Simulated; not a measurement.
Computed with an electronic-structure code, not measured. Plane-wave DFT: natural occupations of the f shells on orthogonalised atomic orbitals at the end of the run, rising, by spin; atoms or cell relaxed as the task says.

```
cell
1.0
    -6.5696    6.5696   -6.5696
     6.5696    6.5696    6.5696
     6.5696   -6.5696   -6.5696
Te Tm Pb
16 1 15
Direct
  0.2508 0.2502 0.5016
  0.9993 0.5034 0.5032
  0.5000 0.2500 0.2500
  0.7500 0.7500 0.5000
  0.2500 0.5000 0.2500
  0.5000 0.0000 0.5000
  0.0000 0.7500 0.2500
  0.7500 0.2500 0.0000
  0.4996 0.4991 0.9974
  0.7500 0.0000 0.2500
  0.9933 0.2461 0.7520
  0.2515 0.7482 0.9995
  0.0000 0.0000 0.0000
  0.7500 0.5000 0.7500
  0.5023 0.7522 0.7532
  0.2500 0.0000 0.7500
  0.2513 0.5002 0.7458
  0.0000 0.7500 0.7500
  0.5000 0.5000 0.5000
  0.7500 0.0000 0.7500
  0.2500 0.7500 0.5000
  0.5000 0.2500 0.7500
  0.0000 0.0000 0.5000
  0.7500 0.5000 0.2500
  0.5000 0.7500 0.2500
  0.7500 0.2500 0.5000
  0.0000 0.5000 0.0000
  0.2500 0.0000 0.2500
  0.0000 0.2500 0.2500
  0.7500 0.7500 0.0000
  0.5000 0.0000 0.0000
  0.2500 0.2500 0.0000
```

Starting moments (μB): Tm 1; others 0.

| quantity | value |
| --- | --- |
| cell charge | 0 e |
| spin | collinear |
| scf start | searched state |
| lower state search | off |
| functional | PBE |
| wave cutoff | 420 eV |
| k mesh | 2, 2, 2 |
| k shift | 0.5, 0.5, 0.5 mesh steps |
| gaussian smearing | 0.02 eV |
| task | relax atoms |

```json
{"hubbard element": "Tm", "hubbard shell": "f", "hubbard u eff (eV)": "6"}
```

Q: How are the f shells occupied at the end?

A: 

```json
{"shell atom": "17", "shell element": "Tm", "shell spin": "up", "shell occupation 1 (e)": "1", "shell occupation 2 (e)": "1", "shell occupation 3 (e)": "1", "shell occupation 4 (e)": "1", "shell occupation 5 (e)": "1", "shell occupation 6 (e)": "1", "shell occupation 7 (e)": "1"}
{"shell atom": "17", "shell element": "Tm", "shell spin": "down", "shell occupation 1 (e)": "0", "shell occupation 2 (e)": "1", "shell occupation 3 (e)": "1", "shell occupation 4 (e)": "1", "shell occupation 5 (e)": "1", "shell occupation 6 (e)": "1", "shell occupation 7 (e)": "1"}
```

Caveats: open f or d shells may hold a state above the lowest; the supercell is small; a known weakness of the program can leave open 4f or 5f shells on a higher state.

Time and hardware: 5 timed runs behind this took 1 s to 9.5 min of wall time each (median 7.3 s), on 8 threads of Arm Neoverse V2. Of these: PBE cell relaxation (2 atoms), 1.3 s; PBE single point (32 atoms), 7.3 s; PBE phonon run, 20 s; PBE+U relaxation (32 atoms), 9.5 min. Launch command: `dft run input.yaml --threads 8 --pin off --max-ram 16384MiB --backend cpu --events-out ev --progress --plain --runs-dir out`. Each time covers all that its run computed. The hosts were shared, so the times are rough. The program was a development build.
